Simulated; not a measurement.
# A series in volume scale on ZrIr

All results are calculated. Periodic Kohn-Sham DFT of a crystal at fixed atoms, scaled to volume_scale times the given cell; pressure positive in compression, energy less spherical unpolarised free atoms, largest_vzz the field gradient of largest size among the nuclei.

The cell before it is scaled or strained (space group Pm-3m, No. 221):
```
ZrIr
1.0
      3.3173     0.0000     0.0000
      0.0000     3.3173     0.0000
      0.0000     0.0000     3.3173
Zr Ir
1 1
Direct
  0.50000 0.50000 0.50000
  0.00000 0.00000 0.00000
```

Settings of every row: method all-electron LAPW; functional PBEsol; relativity scalar; k mesh 12x12x12; filling fermi-dirac; smearing width 0.05 eV; basis error target 1 meV/atom; nucleus gaussian.

Atom start moment: 0 on all atoms.

Limits: no spin-orbit coupling on heavy atoms; the cell comes from a prototype or a list of computed structures and needn't be the stable phase.

| row | volume scale | V (Å³/atom) | pressure (GPa) | energy less free atoms (eV/atom) |
| --- | --- | --- | --- | --- |
| 1 | 0.96 | 17.522 | -1.003 | -9.7815 |
| 2 | 0.98 | 17.888 | -4.996 | -9.7745 |
| 3 | 1 | 18.253 | -8.567 | -9.759 |
| 4 | 1.02 | 18.618 | ? | ? |
| 5 | 1.04 | 18.983 | -14.61 | -9.7057 |

Question: what pressure and energy less free atoms should row 4 give?

Worked fit of pressure. Take u = (V_r/V)^(2/3) − 1 with V_r = 18.071 Å³ an atom, which is twice the finite (Eulerian) strain; such expansions in the strain, on which the Birch-Murnaghan equation of state is built, carry the rest volume and the bulk modulus. The shown rows have u = 0.02078, 0.00681, -0.00666, -0.03229. Least squares give pressure = −6.8354 + 265.047 × u + 751.79 × u² GPa; a straight line predicts inner rows, each left out in turn, worse (root mean square 0.33 against 0.00079 GPa). All shown rows lie on it to the printed digit. The withheld row has u = -0.01968, so the fit gives −6.8354 + 265.047 × (-0.01968) + 751.79 × (-0.01968)² = -11.760 GPa.

The calculation gave -11.759 GPa. The fit lies 0.001 GPa (0.0073 % of the column's range) below it, one unit of the last digit.

Worked fit of energy less free atoms. Take u = (V_r/V)^(2/3) − 1 with V_r = 18.071 Å³ an atom, which is twice the finite (Eulerian) strain; such expansions in the strain, on which the Birch-Murnaghan equation of state is built, carry the rest volume and the bulk modulus. The shown rows have u = 0.02078, 0.00681, -0.00666, -0.03229. Least squares give energy less free atoms = −9.76774 − 1.1551 × u + 23.729 × u² eV/atom; a straight line predicts inner rows, each left out in turn, worse (root mean square 0.01 against 1.3e-05 eV/atom). All shown rows lie on it to the printed digit. The withheld row has u = -0.01968, so the fit gives −9.76774 − 1.1551 × (-0.01968) + 23.729 × (-0.01968)² = -9.7358 eV/atom.

The calculation gave -9.7358 eV/atom. The fit meets it to the printed digit.

Run times: 5 timed runs behind this (inputs of 2 atoms) took 17 to 24 s of wall time each (median 19 s), on one thread (processor not recorded). The program was a development build.
